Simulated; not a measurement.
# How much do the gradients of YB4 depend on the method?

Cell: a Materials Project structure (computed, not necessarily an observed phase), taken as it stands.

Space group P4/mbm (No. 127); a = 7.1041, c = 4.0190 Å.

| site | Wyckoff | site symmetry | x | y | z |
| --- | --- | --- | --- | --- | --- |
| Y | 4g | m.2m | 0.6823 | 0.1823 | 0.0000 |
| B5 | 8j | m.. | 0.4617 | 0.3242 | 0.5000 |
| B9 | 4e | 4.. | 0.0000 | 0.0000 | 0.2030 |
| B13 | 4h | m.2m | 0.0872 | 0.5872 | 0.5000 |

One atom of each set is listed.

First run. Method: Kohn–Sham DFT, PBE, plane waves and PAW, scalar-relativistic, 420 eV cutoff, Γ-centred 5×5×8 k-points, Fermi–Dirac smearing 0.05 eV.

| site | V_zz (10²¹ V/m²) | η |
| --- | --- | --- |
| Y | -1.84 | 0.36 |
| B5 | -0.97 | 0.49 |
| B9 | -1.00 | 0.00 |
| B13 | 1.46 | 0.00 |

Second run. The same atoms and settings, except that the functional is r2SCAN and the cutoff is 500 eV.

(1) Given the first result, estimate the second.

Results:

(1) 

```tsv
site	V_zz	η	change of V_zz
Y	-2.05	0.73	-0.21
B5	-0.96	0.49	+0.01
B9	-0.99	0.00	+0.01
B13	1.41	0.00	-0.05
```

The largest change of V_zz is on Y, from -1.84 to -2.05. Where |V_zz| stays above 0.1, η moves most on Y, from 0.36 to 0.73.

With no gap above 0.1 eV, as in a metal, the gradients can converge slowly in k. Without spin–orbit coupling (the program notes it for Y) the gradients can shift by some per cent, and by up to a factor of two, as the program warns.

Run times: of two timed runs behind this (inputs of 20 atoms), the shorter took 40 s of wall time and the longer 88 s, on one thread of Arm Neoverse V1. Launch command: `dft run input.yaml --threads 1 --pin off --max-ram 2560MiB --backend cpu --events-out ev --progress --plain --runs-dir out`. The hosts were shared with other jobs. The program was a development build.
